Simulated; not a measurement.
# MnPt: the effect of functional

MnPt:

```xyz
2
Lattice="2.8487 0.0000 0.0000 0.0000 2.8487 0.0000 0.0000 0.0000 3.6842" Properties=species:S:1:pos:R:3 pbc="T T T"
Pt    1.4244    1.4244    1.8421
Mn    0.0000    0.0000    0.0000
```

The cell isn't the ideal one: volume scaled by 1.02.

Alike in all runs:

- Program: an electronic-structure code
- Task: single point
- Potentials or basis: all-electron LAPW, scalar-relativistic
- Cutoff: 262 eV (chosen from the basis error)
- Basis error allowed: 0.001 eV/atom
- k mesh: 9 × 9 × 7
- Occupations: fermi-dirac, width 0.05 eV
- Spin: collinear spin, ferromagnetic start
- Starting moments: [0.0, 4.0] μB

| functional | pressure (GPa) | moment (μB) |
| --- | --- | --- |
| LDA | ? | ? |
| PBEsol | -7.0 | 4.21 |
| r2SCAN | 0.6 | 4.42 |

Q: What does the run with functional LDA give?

A: Pressure -13.9 GPa; moment 4.08 μB.

Wall time of the runs with 2 atoms in the input: LDA single point, 28 s; PBEsol single point, 34 s; r2SCAN single point, 57 s. They ran on 2 threads of Arm Neoverse V1. Each time covers all that its run computed. The hosts were shared, and the program was a development build.
